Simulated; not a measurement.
# VSe (P6_3/mmc): energies of spin spirals

Does VSe (P6_3/mmc) lower its energy by twisting its moments into a spiral?

Program: an electronic-structure code. Level of theory: DFT PBE, scalar-relativistic, plane waves, PAW. These are calculated values, not measurements.

1 further run of the same task is left out (set aside as unsound or not needed).

**1. Starting point**

It takes space group P6_3/mmc (No. 194, hexagonal). The conventional cell has a = 3.582 Å, b = 3.582 Å, c = 5.992 Å, α = 90.00°, β = 90.00°, γ = 120.00°. V (site symmetry -3m) has 6 Se at 2.55 Å as nearest neighbours. Around Se (site symmetry -6m2) lie 6 V at 2.55 Å.

Coordinates:

```xyz
4
Lattice="3.5820 0.0000 0.0000 -1.7910 3.1021 0.0000 0.0000 0.0000 5.9920" Properties=species:S:1:pos:R:3 pbc="T T T"
V     0.0000    0.0000    0.0000
V     0.0000    0.0000    2.9960
Se    0.0000    2.0681    1.4980
Se    1.7910    1.0340    4.4940
```

The cell is the deposited one, not relaxed. An earlier run on this cell at PBE gave 5.34 GPa at 16.645 Å³/atom (12×12×6 mesh), a metal on this mesh, moments in the atoms' spheres V 1.77 μB. The cell is compressed at this level.

**2. Flat spin spiral, q = 0 Γ**

Contents of input.yaml:

```yaml
crystal:
  lattice:
    - [3.5819995005, 1.0e-10, 0.0]
    - [-1.7909997503, 3.1021025637, 0.0]
    - [0.0, 0.0, 5.992001335]
  atoms:
    - { symbol: V, position: [0.0, 0.0, 0.0], spin: 1.95, spin_axis: [1.0, 0.0, 0.0] }
    - { symbol: V, position: [0.0, 0.0, 0.5], spin: 1.95, spin_axis: [1.0, 0.0, 0.0] }
    - { symbol: Se, position: [0.3333333333, 0.6666666667, 0.25] }
    - { symbol: Se, position: [0.6666666667, 0.3333333333, 0.75] }
basis:
  ecutwfc: 420
  ecutrho_ratio: 4
kpoints:
  mp_grid: { grid: [12, 12, 6] }
hamiltonian:
  xc: pbe
scf:
  occupations: { method: gaussian, width: 0.05 }
output:
  forces: true
  stress: false
  eigenvalues: true
  populations: true
magnetization:
  noncollinear: true
  spin_orbit: false
  spin_spiral: { q: [0, 0, 0] }
```

The run is started by

```sh
$ dft run input.yaml --threads 4 --pin off --max-ram 9216MiB --backend cpu --events-out ev --progress --plain --runs-dir out
```

Output, cut to the lines that bear on the results:

```text
Warning: RAYON_NUM_THREADS=4 ignored (pool sized by the plan → 4); use --threads N
[...]
Pseudopotentials: kind: paw
Pseudopotential: V, paw, valence charge 13, recommended cutoff 420 eV (normal), V.paw
Pseudopotential: Se, paw, valence charge 16, recommended cutoff 420 eV (normal), Se.paw
Functional definition: PBE
[...]
Crystal: 4 atoms, lattice volume = 66.581 Å³
Basis set: ecut = 420 eV, 1287 PW (Γ), exchange–correlation on 50×50×90 points (8 copies of the dense FFT grid, shifted against one another)
Bands: 70, of which v1, the nominal top of the filled ones, is band 58 counted from 1 (57 counted from 0)
Symmetry: 24 space group operations
k-points: 76 of 864
Spin spiral: q = (0, 0, 0) of the reciprocal vectors; moments are told in the frame that turns with it, a site's in that at the site
[...]
Starting moments: Σ|m| = 3.9 μB on 2 of 4 sites
[...]
SCF iter   1: F=—  HF=-16769.381041 eV  |F-HF|=—  |Δ(HF+E_count)|=         —  Δρ=1.82e-1  dr2=3.13e1  dr2_m=3.34e-1  ethr=3.10e-3  |M|=4.33e0 ∫|m|=4.82e0 μB  |m|>n=0.0e0 m-floor=0.0e0 τ_xc=1.0e-14 mc-row=0.0e0  β_m=1.00  ⟨swp⟩=5.2  Hψ=16178  notcnv=0  defer=2
[...]
spin=Noncollinear: Kerker preconditioning applied to the charge; magnetization (m_x, m_y, m_z) channels mix plain (no charge-response kernel on spin).
[...]
spin-set hold released at iteration 13 (site moments contracting): the magnetisation degrees of freedom join the quasi-Newton model from the next iteration; the mixer history was flushed
[...]
SCF iter  19: F=-16764.851435 eV  HF=-16764.851435 eV  |F-HF|=9.11e-9  |Δ(HF+E_count)|=   1.10e-7  Δρ=3.54e-6  dr2=5.09e-9  dr2_m=1.66e-9  ethr=1.44e-10  |M|=4.16e0 ∫|m|=4.35e0 μB  |m|>n=0.0e0 m-floor=0.0e0 τ_xc=4.4e-10 mc-row=0.0e0  ⟨swp⟩=4.9  Hψ=18762  notcnv=0
[...]
SCF converged after 19 iterations
Magnetization: |M| = 4.1633 μB,  M = (+4.1633, +0.0000, +0.0000) μB
Absolute magnetization: 4.3398 μB (∫|m|, with the PAW one-centre terms)
  site 0: m = (+1.7732, +0.0000, +0.0000) μB, |m| = 1.7732 μB  (R = 1.05 Å)
  site 1: m = (+1.7732, +0.0000, +0.0000) μB, |m| = 1.7732 μB  (R = 1.05 Å)
  site 2: m = (-0.0298, -0.0000, +0.0000) μB, |m| = 0.0298 μB  (R = 1.05 Å)
  site 3: m = (-0.0298, -0.0000, +0.0000) μB, |m| = 0.0298 μB  (R = 1.05 Å)
Free energy (F): -16764.851435 eV
[...]
E sigma→0 (E₀):  -16764.849478 eV
Entropy (-TS):   -0.003914 eV (-0.978 meV/atom)
Fermi energy:    14.769428 eV
[...]
--- Forces (eV/Å), atoms counted from 1 ---
  atom   1  V      0.00000000     0.00000000    -0.00000000
  atom   2  V      0.00000000     0.00000000     0.00000000
  atom   3  Se    -0.00000000     0.00000000    -0.00000000
  atom   4  Se     0.00000000    -0.00000000     0.00000000
[...]
--- Band table (eV; the first three rows and the last of 76) ---
[...]
--- Löwdin populations: 4 sites ---
  site symbol       q [e]
     0      V     12.4813
     1      V     12.4813
     2     Se     16.3624
     3     Se     16.3624
  spilling = 0.005390 (of n_electrons = 58.000000)
```

It took 57 s on 4 threads of Arm Neoverse V2, shared host; peak memory 1 GiB.

This gives: a metal on this mesh, moments in the atoms' spheres V 1.77 μB.

**3. Flat spin spiral, q = 1 M**

input.yaml, as its differences from that of step 2:

```diff
@@ -27,2 +27,2 @@
   spin_orbit: false
-  spin_spiral: { q: [0, 0, 0] }
+  spin_spiral: { q: [0.5, 0.0, 0.0] }
```

The run is started by

```sh
$ dft run input.yaml --threads 4 --pin off --max-ram 9216MiB --backend cpu --events-out ev --progress --plain --runs-dir out
```

Output, cut to the lines that bear on the results:

```text
Warning: RAYON_NUM_THREADS=4 ignored (pool sized by the plan → 4); use --threads N
[...]
Pseudopotentials: kind: paw
Pseudopotential: V, paw, valence charge 13, recommended cutoff 420 eV (normal), V.paw
Pseudopotential: Se, paw, valence charge 16, recommended cutoff 420 eV (normal), Se.paw
Functional definition: PBE
[...]
Crystal: 4 atoms, lattice volume = 66.581 Å³
Basis set: ecut = 420 eV, 1287 PW (Γ), exchange–correlation on 50×50×90 points (8 copies of the dense FFT grid, shifted against one another)
Bands: 70, of which v1, the nominal top of the filled ones, is band 58 counted from 1 (57 counted from 0)
Symmetry: 4 space group operations
k-points: 172 of 864
Spin spiral: q = (0.5, 0, 0) of the reciprocal vectors; moments are told in the frame that turns with it, a site's in that at the site
[...]
Starting moments: Σ|m| = 3.9 μB on 2 of 4 sites
[...]
Absolute magnetization: 4.3203 μB (∫|m|, with the PAW one-centre terms)
  site 0: m = (+1.7795, -0.0000, +0.0000) μB, |m| = 1.7795 μB  (R = 1.05 Å)
  site 1: m = (+1.7795, -0.0000, +0.0000) μB, |m| = 1.7795 μB  (R = 1.05 Å)
  site 2: m = (-0.0014, +0.0024, +0.0000) μB, |m| = 0.0027 μB  (R = 1.05 Å)
  site 3: m = (-0.0014, -0.0024, +0.0000) μB, |m| = 0.0027 μB  (R = 1.05 Å)
Free energy (F): -16765.025374 eV
[...]
E sigma→0 (E₀):  -16765.022036 eV
Entropy (-TS):   -0.006675 eV (-1.669 meV/atom)
Fermi energy:    14.806574 eV
[...]
--- Forces (eV/Å), atoms counted from 1 ---
  atom   1  V     -0.00000000    -0.00000000    -0.00000469
  atom   2  V     -0.00000000    -0.00000000     0.00000469
  atom   3  Se    -0.09337620    -0.05391078    -0.00000000
  atom   4  Se     0.09337615     0.05391074     0.00000000
[...]
--- Band table (eV; the first three rows and the last of 172) ---
[...]
--- Löwdin populations: 4 sites ---
  site symbol       q [e]
     0      V     12.4850
     1      V     12.4850
     2     Se     16.3579
     3     Se     16.3579
  spilling = 0.005419 (of n_electrons = 58.000000)
```

Wall time 1.9 min (4 threads of Arm Neoverse V2, shared host); peak memory 1.6 GiB.

This gives: no gap, moments in the atoms' spheres V 1.78 μB.

**4. Flat spin spiral, q = 1 K**

input.yaml, as its differences from that of step 3:

```diff
@@ -27,2 +27,2 @@
   spin_orbit: false
-  spin_spiral: { q: [0.5, 0.0, 0.0] }
+  spin_spiral: { q: [0.33333333, 0.33333333, 0.0] }
```

The run is started by

```sh
$ dft run input.yaml --threads 4 --pin off --max-ram 9216MiB --backend cpu --events-out ev --progress --plain --runs-dir out
```

Output, cut to the lines that bear on the results:

```text
Warning: RAYON_NUM_THREADS=4 ignored (pool sized by the plan → 4); use --threads N
[...]
Pseudopotentials: kind: paw
Pseudopotential: V, paw, valence charge 13, recommended cutoff 420 eV (normal), V.paw
Pseudopotential: Se, paw, valence charge 16, recommended cutoff 420 eV (normal), Se.paw
Functional definition: PBE
[...]
Crystal: 4 atoms, lattice volume = 66.581 Å³
Basis set: ecut = 420 eV, 1287 PW (Γ), exchange–correlation on 50×50×90 points (8 copies of the dense FFT grid, shifted against one another)
Bands: 70, of which v1, the nominal top of the filled ones, is band 58 counted from 1 (57 counted from 0)
Symmetry: 4 space group operations
k-points: 172 of 864
Spin spiral: q = (0.33333333, 0.33333333, 0) of the reciprocal vectors; moments are told in the frame that turns with it, a site's in that at the site
[...]
Starting moments: Σ|m| = 3.9 μB on 2 of 4 sites
[...]
Absolute magnetization: 4.3613 μB (∫|m|, with the PAW one-centre terms)
  site 0: m = (+1.7925, +0.0000, +0.0000) μB, |m| = 1.7925 μB  (R = 1.05 Å)
  site 1: m = (+1.7925, +0.0000, +0.0000) μB, |m| = 1.7925 μB  (R = 1.05 Å)
  site 2: m = (+0.0000, -0.0000, +0.0000) μB, |m| = 0.0000 μB  (R = 1.05 Å)
  site 3: m = (+0.0000, -0.0000, +0.0000) μB, |m| = 0.0000 μB  (R = 1.05 Å)
Free energy (F): -16765.084577 eV
[...]
E sigma→0 (E₀):  -16765.083257 eV
Entropy (-TS):   -0.002640 eV (-0.660 meV/atom)
Fermi energy:    14.778069 eV
[...]
--- Forces (eV/Å), atoms counted from 1 ---
  atom   1  V     -0.00000000    -0.00000000     0.00000000
  atom   2  V     -0.00000000    -0.00000000    -0.00000000
  atom   3  Se    -0.00001152     0.00000664    -0.00000000
  atom   4  Se     0.00001151    -0.00000666     0.00000000
[...]
--- Band table (eV; the first three rows and the last of 172) ---
[...]
--- Löwdin populations: 4 sites ---
  site symbol       q [e]
     0      V     12.4860
     1      V     12.4860
     2     Se     16.3557
     3     Se     16.3557
  spilling = 0.005460 (of n_electrons = 58.000000)
```

Run time: 1.9 min. Hardware: 4 threads of Arm Neoverse V2, shared host; peak memory 1.6 GiB.

Result: a metal on this mesh, moments in the atoms' spheres V 1.79 μB.

**5. Flat spin spiral, q = 1 A**

input.yaml, as its differences from that of step 4:

```diff
@@ -27,2 +27,2 @@
   spin_orbit: false
-  spin_spiral: { q: [0.33333333, 0.33333333, 0.0] }
+  spin_spiral: { q: [0.0, 0.0, 0.5] }
```

The run is started by

```sh
$ dft run input.yaml --threads 4 --pin off --max-ram 9216MiB --backend cpu --events-out ev --progress --plain --runs-dir out
```

Output, cut to the lines that bear on the results:

```text
Warning: RAYON_NUM_THREADS=4 ignored (pool sized by the plan → 4); use --threads N
[...]
Pseudopotentials: kind: paw
Pseudopotential: V, paw, valence charge 13, recommended cutoff 420 eV (normal), V.paw
Pseudopotential: Se, paw, valence charge 16, recommended cutoff 420 eV (normal), Se.paw
Functional definition: PBE
[...]
Crystal: 4 atoms, lattice volume = 66.581 Å³
Basis set: ecut = 420 eV, 1287 PW (Γ), exchange–correlation on 50×50×90 points (8 copies of the dense FFT grid, shifted against one another)
Bands: 70, of which v1, the nominal top of the filled ones, is band 58 counted from 1 (57 counted from 0)
Symmetry: 12 space group operations
k-points: 76 of 864
Spin spiral: q = (0, 0, 0.5) of the reciprocal vectors; moments are told in the frame that turns with it, a site's in that at the site
[...]
Starting moments: Σ|m| = 3.9 μB on 2 of 4 sites
[...]
Absolute magnetization: 4.3341 μB (∫|m|, with the PAW one-centre terms)
  site 0: m = (+1.7829, +0.0000, +0.0000) μB, |m| = 1.7829 μB  (R = 1.05 Å)
  site 1: m = (+1.7829, +0.0000, +0.0000) μB, |m| = 1.7829 μB  (R = 1.05 Å)
  site 2: m = (-0.0181, -0.0000, +0.0000) μB, |m| = 0.0181 μB  (R = 1.05 Å)
  site 3: m = (-0.0181, -0.0000, +0.0000) μB, |m| = 0.0181 μB  (R = 1.05 Å)
Free energy (F): -16764.828642 eV
[...]
E sigma→0 (E₀):  -16764.826697 eV
Entropy (-TS):   -0.003889 eV (-0.972 meV/atom)
Fermi energy:    14.751432 eV
[...]
--- Forces (eV/Å), atoms counted from 1 ---
  atom   1  V     -0.00000000    -0.00000000     0.00000000
  atom   2  V     -0.00000000    -0.00000000     0.00000000
  atom   3  Se    -0.00000000     0.00000000    -0.00000000
  atom   4  Se     0.00000000    -0.00000000    -0.00000000
[...]
--- Band table (eV; the first three rows and the last of 76) ---
[...]
--- Löwdin populations: 4 sites ---
  site symbol       q [e]
     0      V     12.4781
     1      V     12.4781
     2     Se     16.3676
     3     Se     16.3676
  spilling = 0.005321 (of n_electrons = 58.000000)
```

Wall time 56 s (4 threads of Arm Neoverse V2, shared host); peak memory 1 GiB.

In short: no gap, moments in the atoms' spheres V 1.78 μB.

**6. Flat spin spiral, q = 0.5 M**

input.yaml, as its differences from that of step 5:

```diff
@@ -27,2 +27,2 @@
   spin_orbit: false
-  spin_spiral: { q: [0.0, 0.0, 0.5] }
+  spin_spiral: { q: [0.25, 0.0, 0.0] }
```

The run is started by

```sh
$ dft run input.yaml --threads 4 --pin off --max-ram 9216MiB --backend cpu --events-out ev --progress --plain --runs-dir out
```

Output, cut to the lines that bear on the results:

```text
Warning: RAYON_NUM_THREADS=4 ignored (pool sized by the plan → 4); use --threads N
[...]
Pseudopotentials: kind: paw
Pseudopotential: V, paw, valence charge 13, recommended cutoff 420 eV (normal), V.paw
Pseudopotential: Se, paw, valence charge 16, recommended cutoff 420 eV (normal), Se.paw
Functional definition: PBE
[...]
Crystal: 4 atoms, lattice volume = 66.581 Å³
Basis set: ecut = 420 eV, 1287 PW (Γ), exchange–correlation on 50×50×90 points (8 copies of the dense FFT grid, shifted against one another)
Bands: 70, of which v1, the nominal top of the filled ones, is band 58 counted from 1 (57 counted from 0)
Symmetry: 4 space group operations
k-points: 172 of 864
Spin spiral: q = (0.25, 0, 0) of the reciprocal vectors; moments are told in the frame that turns with it, a site's in that at the site
[...]
Starting moments: Σ|m| = 3.9 μB on 2 of 4 sites
[...]
Absolute magnetization: 4.2158 μB (∫|m|, with the PAW one-centre terms)
  site 0: m = (+1.7271, -0.0000, +0.0000) μB, |m| = 1.7271 μB  (R = 1.05 Å)
  site 1: m = (+1.7271, -0.0000, +0.0000) μB, |m| = 1.7271 μB  (R = 1.05 Å)
  site 2: m = (-0.0209, -0.0013, +0.0000) μB, |m| = 0.0209 μB  (R = 1.05 Å)
  site 3: m = (-0.0209, +0.0013, +0.0000) μB, |m| = 0.0209 μB  (R = 1.05 Å)
Free energy (F): -16764.950101 eV
[...]
E sigma→0 (E₀):  -16764.948620 eV
Entropy (-TS):   -0.002963 eV (-0.741 meV/atom)
Fermi energy:    14.748799 eV
[...]
--- Forces (eV/Å), atoms counted from 1 ---
  atom   1  V      0.00000000     0.00000000    -0.00000000
  atom   2  V      0.00000000     0.00000000     0.00000000
  atom   3  Se    -0.04733099    -0.02732656    -0.00000000
  atom   4  Se     0.04733098     0.02732656     0.00000000
[...]
--- Band table (eV; the first three rows and the last of 172) ---
[...]
--- Löwdin populations: 4 sites ---
  site symbol       q [e]
     0      V     12.4871
     1      V     12.4871
     2     Se     16.3553
     3     Se     16.3553
  spilling = 0.005437 (of n_electrons = 58.000000)
```

It took 2.3 min on 4 threads of Arm Neoverse V2, shared host; peak memory 1.5 GiB.

Result: no gap, moments in the atoms' spheres V 1.73 μB.

(Part 1 of 2 ends here.)
